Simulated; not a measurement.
SiO2, one structure, two calculations

Cell: a refined structure from the COD, its atoms then relaxed with PBE in this cell.

Space group P3_221 (No. 154); a = 4.9164, c = 5.4084 Å, γ = 120.00°.

| site | Wyckoff | site symmetry | x | y | z |
| --- | --- | --- | --- | --- | --- |
| Si | 3a | .2. | 0.4659 | 0.0000 | 0.6667 |
| O | 6c | 1 | 0.4102 | 0.2742 | 0.7794 |

One atom of each set is listed.

First run. Method: Kohn–Sham DFT, PBE, plane waves and PAW, scalar-relativistic, 420 eV cutoff, Γ-centred 7×7×6 k-points, Fermi–Dirac smearing 0.02 eV.

```csv
site,V_zz (10²¹ V/m²),η
Si,0.67,0.59
O,9.35,0.25
```

Second run. The same atoms and settings, except that the functional is PBEsol.

**Question.** Given the first result, estimate the second.

**Answer.** 

```csv
site,V_zz,η,change of V_zz
Si,0.65,0.59,-0.02
O,9.17,0.25,-0.18
```

The largest change of V_zz is on O, from 9.35 to 9.17. In per cent, |V_zz| changes by -2 on Si, -2 on O (all sites that start above 0.5).

Of two timed runs behind this (inputs of 9 atoms), the shorter needed 5.1 s of wall time and the longer 16 s, on 4 threads of Intel Xeon Platinum 8259CL (Skylake/Cascade Lake). The hosts were shared, so the times are rough. The program was a development build.
